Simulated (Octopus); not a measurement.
## AlAs under changes of volume

One of the cells (22.675 Å³/atom); the others are scaled copies at fixed shape and fractional positions:

```
As Al
1.0
     0.00000    2.83040    2.83040
     2.83040    0.00000    2.83040
     2.83040    2.83040    0.00000
As Al
1 1
Direct
  0.75000 0.75000 0.75000
  0.00000 0.00000 0.00000
```

- Program: Octopus 16.4
- Functional: PBE
- Potentials or basis: pseudodojo_pbe (PseudoDojo 0.5, PBE)
- Grid spacing: 0.129 Å
- k mesh: 8 × 8 × 8
- Occupations: fermi-dirac, width 0.05 eV
- Spin: no spin polarisation

```csv
volume (Å³/atom),energy over the lowest point (meV/atom),gap on the mesh (eV)
21.314,61.41,1.33
21.768,40.00,1.37
22.221,?,?
22.675,11.51,1.44
23.128,4.22,1.47
23.582,0.90,1.50
24.035,0.00,1.53
```

Task: What does the run at 22.221 Å³/atom give?

Result: Energy over the lowest point 23.51 meV/atom; gap on the mesh 1.40 eV.

Worked out: A Birch-Murnaghan fit of order 3 (a polynomial in V^(-2/3)) to the other rows has its minimum at 23.87 Å³/atom with B0 = V·E''(V) = 57 GPa and B' = 5.2. It gives 23.42 meV/atom at 22.221 Å³/atom, against the run's 23.51. A straight line through the other rows of the gap, of slope 1.66 eV per unit of ln V, gives 1.40 eV, against the run's 1.40.

Energies are extrapolated to zero smearing.

A mesh can miss the band edges. Spin-orbit coupling on As is left out.

Cost: 7 timed runs behind this (PBE equation of state; inputs of 2 atoms) took 3.8 to 4.1 min of wall time each (median 4 min), on one thread of Arm Neoverse V2. Launch command: `OMP_NUM_THREADS=1 octopus > out.log`. The hosts were shared, so the times are rough.
